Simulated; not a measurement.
AgBr:

```
CELL_PARAMETERS angstrom
3.60407 0.00000 0.00000
0.00000 3.60407 0.00000
0.00000 0.00000 3.60407
ATOMIC_POSITIONS crystal
Ag 0.00000 0.00000 0.00000
Br 0.50000 0.50000 0.50000
```

Measurements of this composition are mostly on another form, of space group No. 225.

Base run:

* Program: an electronic-structure code
* Functional: RPBE
* Potentials or basis: all-electron LAPW, scalar-relativistic
* Cutoff: 173 eV (chosen from the basis error)
* Basis error allowed: 0.001 eV/atom
* k mesh: 7 × 7 × 7
* Occupations: gaussian, width 0.1 eV
* Spin: no spin polarisation

Its results: band gap on the k mesh 0.31 eV, indirect (least direct gap 1.53 eV); pressure 2.5 GPa.

Question: The run is repeated on the same cell with these changes: functional from RPBE to PBE; occupations from gaussian, width 0.1 eV to gaussian, width 0.05 eV. What comes out?

Answer: Band gap on the k mesh 0.15 eV, indirect (least direct gap 1.39 eV); pressure -0.3 GPa.

Caveats: an odd mesh through Γ misses points on the zone boundary, where band edges often lie.

Wall times with 2 atoms in the input: RPBE single point, 7.2 s; PBE single point, 8.1 s. They ran on one thread of Intel Xeon at 2.7 GHz. This isn't a like-for-like benchmark. The hosts were shared, so the times are rough. The program was a development build.
